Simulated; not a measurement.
# HgTe: an axial (c/a) deformation path

An exercise on one series of results from a longer session: the logs are not shown, and one member is left open.

Program: an electronic-structure code. Level of theory: DFT PBEsol, scalar-relativistic, plane waves, PAW. These are calculated values, not measurements.

3 further runs of the same task are left out: 3 set aside as unsound or not needed.

## The structure to begin with

Symmetry: P3_121, No. 152, trigonal system. The conventional cell has a = 4.513 Å, b = 4.513 Å, c = 10.156 Å, α = 90.00°, β = 90.00°, γ = 120.00°. Around Hg (site symmetry 2) lie 4 Te at 2.74 to 3.10 Å. Around Te (site symmetry 2) lie 4 Hg at 2.74 to 3.10 Å.

Structure file:

```xyz
6
Lattice="4.5129 0.0000 0.0000 -2.2565 3.9083 0.0000 0.0000 0.0000 10.1563" Properties=species:S:1:pos:R:3 pbc="T T T"
Hg    0.8026    1.3901    0.0000
Hg   -1.4539    2.5182    6.7709
Hg    2.9077    0.0000    3.3854
Te    1.0351    1.7928    5.0782
Te   -1.2214    2.1155    1.6927
Te    2.4428    0.0000    8.4636
```

It goes back to an entry of the Materials Project, which need not be the stable form.

It is the result of an earlier relaxation at this level (volume 29.86 Å³/atom; gap on the mesh: 0.35 eV).

The first run:

At fixed volume and fractional coordinates, lengths along (0.000, 0.000, 1.000) are scaled against those across it; ρ is that ratio over its starting value.

The input, input.yaml:

```yaml
crystal:
  lattice:
    - [4.7641338716, 0.0, 0.0]
    - [-2.3820669358, 4.1258609598, 0.0]
    - [0.0, 0.0, 9.1134379894]
  atoms:
    - { symbol: Hg, position: [0.3556896046, 0.3556896046, 0.0] }
    - { symbol: Hg, position: [0.0, 0.6443103954, 0.6666666667] }
    - { symbol: Hg, position: [0.6443103954, 0.0, 0.3333333333] }
    - { symbol: Te, position: [0.4587185847, 0.4587185847, 0.5] }
    - { symbol: Te, position: [0.0, 0.5412814153, 0.1666666667] }
    - { symbol: Te, position: [0.5412814153, 0.0, 0.8333333333] }
basis:
  ecutwfc: 420
kpoints:
  mp_grid: { grid: [12, 12, 4] }
hamiltonian:
  xc: pbesol
scf:
  occupations: { method: gaussian, width: 0.03 }
output:
  forces: true
  stress: true
  eigenvalues: true
```

Started as:

```bash
dft run input.yaml --threads 1 --pin off --max-ram 2560MiB --backend cpu --events-out ev --progress --plain --runs-dir out
```

Among the steps run: At ρ = 0.850; Point ρ = 1.200; ρ = 0.920; ρ = 1.100.

One table of the session follows, with a row left open; its other results are not shown here.

Collected from the runs (energy zero: the undisturbed cell):

```
    ρ  ΔE (meV/atom)  pressure (GPa)  gap on the mesh (eV)
0.850           35.7             0.3                  0.12
0.920              ?               ?                     ?
1.000            0.0             0.0                  0.35
1.100           15.3            -0.4                  0.07
1.200           58.4            -1.0                  0.00
```

Q: Estimate the row for ρ = 0.920 from the others.

Worked estimate for «ΔE (meV/atom)». A straight line through the neighbours (0.850, 35.7) and (1.000, 0.0) gives 35.7 + (0.0 − 35.7) × (0.920 − 0.850) / (1.000 − 0.850) = 19.0; a parabola fitted to 3 rows on both sides gives 10.3.

The run gave: ΔE (meV/atom): 10.0; pressure (GPa): 0.2; gap on the mesh (eV): 0.29. In «ΔE (meV/atom)» the line misses by +9.0 and the parabola by +0.3.

Where the gap reads zero, the mesh chosen for the insulator is on the coarse side.

Wall-clock times with 6 atoms in the input, where recorded: PBEsol cell relaxation, 66 s on one thread of Intel Xeon 6975P-C (Granite Rapids); PBEsol single point (4 runs), 90 s to 2.3 min each on one thread of Intel Xeon at 2.5 GHz (Skylake/Cascade Lake). Each time covers all that its run computed. The hosts were shared, and the program was a development build.
